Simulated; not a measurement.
Input deck for the program, then the block of the output on the nuclei.

The cell is a Materials Project structure (computed, not necessarily an observed phase), taken as it stands.

```yaml
crystal:
  lattice:
    - [8.3556982301, 0.0, 0.0]
    - [-4.177849115, 7.2362469336, 0.0]
    - [0.0, 0.0, 5.217339]
  atoms:
    - { symbol: La, position: [0.573548, 0.0, 0.0] }
    - { symbol: La, position: [0.0, 0.573548, 0.0] }
    - { symbol: La, position: [0.426452, 0.426452, 0.0] }
    - { symbol: Zr, position: [0.0, 0.0, 0.0] }
    - { symbol: Ga, position: [0.3333333333, 0.6666666667, 0.530168] }
    - { symbol: Ga, position: [0.6666666667, 0.3333333333, 0.469832] }
    - { symbol: Ga, position: [0.245698, 0.0, 0.5] }
    - { symbol: Ga, position: [0.0, 0.245698, 0.5] }
    - { symbol: Ga, position: [0.754302, 0.754302, 0.5] }
    - { symbol: O, position: [0.149727, 0.229655, 0.24538] }
    - { symbol: O, position: [0.770345, 0.920072, 0.24538] }
    - { symbol: O, position: [0.229655, 0.149727, 0.75462] }
    - { symbol: O, position: [0.079928, 0.850273, 0.24538] }
    - { symbol: O, position: [0.920072, 0.770345, 0.75462] }
    - { symbol: O, position: [0.850273, 0.079928, 0.75462] }
    - { symbol: O, position: [0.3333333333, 0.6666666667, 0.180998] }
    - { symbol: O, position: [0.6666666667, 0.3333333333, 0.819002] }
    - { symbol: O, position: [0.458467, 0.146459, 0.300829] }
    - { symbol: O, position: [0.853541, 0.312008, 0.300829] }
    - { symbol: O, position: [0.146459, 0.458467, 0.699171] }
    - { symbol: O, position: [0.687992, 0.541533, 0.300829] }
    - { symbol: O, position: [0.312008, 0.853541, 0.699171] }
    - { symbol: O, position: [0.541533, 0.687992, 0.699171] }
kpoints:
  mp_grid: { grid: [3, 3, 4] }
scf:
  occupations: { method: fermi_dirac, width: 0.02 }
hamiltonian:
  xc: r2scan
  pseudopotentials: { kind: paw }
output:
  forces: true
  stress: true
  populations: true
  efg:
    quadrupole_moments_barn: { La: 0.206, Zr: -0.176, Ga: 0.107, O: -0.02558 }
    contact_densities: true
```

```sh
dft run input.yaml --threads 1 --pin off --max-ram 2560MiB --backend cpu --events-out ev --progress --plain --runs-dir out
```

Of the output, the block on the nuclei alone is shown; the set-up, the SCF iterations, energies, forces and stress are cut. One atom of each set with nearly equal values is shown.

```
--- PAW observables at the nuclei: V_zz in 10²¹ V/m², potentials from the cell's mean, atoms counted from 1 ---
  atom   1  La V_zz =    -8.516820   η = 0.3588   by run symmetry: allowed   C_q = -42.4228 MHz
            electrostatic potential = -9873.494591 V   contact ρ = 2245802.173095 e/Å³
  atom   4  Zr V_zz =    -6.052059   η = 0.0000   by run symmetry: allowed   C_q = +25.7555 MHz
            electrostatic potential = -5922.921995 V   contact ρ = 490171.380614 e/Å³
  atom   5  Ga V_zz =    -6.297849   η = 0.0000   by run symmetry: allowed   C_q = -16.2941 MHz
            electrostatic potential = -4134.237147 V   contact ρ = 187220.108148 e/Å³
  atom   7  Ga V_zz =    -4.948423   η = 0.3742   by run symmetry: allowed   C_q = -12.8028 MHz
            electrostatic potential = -4134.024153 V   contact ρ = 187215.580853 e/Å³
  atom  10  O  V_zz =    +6.074295   η = 0.2464   by run symmetry: allowed   C_q = -3.7571 MHz
            electrostatic potential = -625.654270 V   contact ρ = 2151.999183 e/Å³
  atom  16  O  V_zz =    +6.662386   η = 0.0000   by run symmetry: allowed   C_q = -4.1208 MHz
            electrostatic potential = -625.821128 V   contact ρ = 2152.508995 e/Å³
  atom  18  O  V_zz =    +4.877583   η = 0.9874   by run symmetry: allowed   C_q = -3.0169 MHz
            electrostatic potential = -625.428942 V   contact ρ = 2151.772435 e/Å³
```

The run took 2.4 min of wall time (2.4 min of CPU time) and 1.3 GiB at its peak, on 1 thread of Arm Neoverse V1 (aarch64; 8 cores open to the job, memory cap 2.5 GiB, no GPU), a shared host with a load of 0.4 a core.

At this cell the principal stresses reach 5 GPa in size with r2SCAN, which can matter for small gradients. The largest force is 0.4 eV/Å, so the atoms aren't at the calculated equilibrium and relaxing them would move these values. Without spin–orbit coupling (the program notes it for La and Zr) the gradients can shift by some per cent, and by up to a factor of two, as the program warns.
